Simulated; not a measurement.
**LaNi2Sn2: what a change of scf.occupations.width, scf.occupations.method, scf.eigensolver.kind does**

All numbers are calculated (PBEsol, no spin polarisation, no spin-orbit coupling; PAW set soft_2, 420 eV, k-mesh 2×2×2), not measured. These are the settings of the reference run.

Cell:

```
cell
1.0
     6.7707    0.0000    0.0000
     0.0000    6.7707    0.0000
     0.0000    0.0000    6.7707
La Ni Sn
3 6 6
Direct
  0.6592 0.9999 0.3933
  0.6043 0.5089 0.4003
  0.9699 0.8958 0.9548
  0.2812 0.6584 0.1913
  0.3748 0.2702 0.2955
  0.9398 0.1548 0.6494
  0.2704 0.3787 0.9696
  0.3789 0.0002 0.0655
  0.9348 0.6786 0.3856
  0.3296 0.1671 0.6879
  0.4897 0.6889 0.8668
  0.6591 0.2747 0.9293
  0.1705 0.9404 0.3968
  0.0110 0.3379 0.2413
  0.0202 0.5099 0.7171
```

The reference run of this cell is solved again as a single point with these keys changed:

| key | reference run | changed run |
| --- | --- | --- |
| scf.occupations.width | 0.05 | not typed |
| scf.occupations.method | gaussian | tetrahedron_uncorrected |
| scf.eigensolver.kind | not typed | davidson |

**Question.** How does the changed run end?

**Answer.** 

| quantity | reference run | changed run |
| --- | --- | --- |
| energy, changed less reference (meV an atom) | 0 | 2.5 |
| pressure (GPa) | 1.9 | 1.9 |
| largest force (eV/Å) | 0.86 | 0.92 |
| gap on the mesh (eV) | 0.00 | 0.00 |

The energy moves by 2.5 meV an atom (0.04 eV for the cell). It took 19 iterations from the trained starting density.

Caveats: the reference run: a metal with Cr, Mn, Fe, Co or Ni was run without spin, and may be magnetic; a single point, atoms not relaxed again.

Cost: 4 timed runs behind this (inputs of 10 to 15 atoms) needed 7.1 to 49 s of wall time each, on 8 threads of Arm Neoverse V2. Among them: PBEsol single point (15 atoms), 22 s; PBEsol cell relaxation (2 runs, 10 to 15 atoms), 25 to 49 s each. Launch command: `dft run input.yaml --threads 8 --pin off --max-ram 14336MiB --backend cpu --events-out ev --progress --plain --runs-dir out`. The times give a sense of scale, and aren't a controlled comparison. The hosts were shared, so the times are rough. The program was a development build.
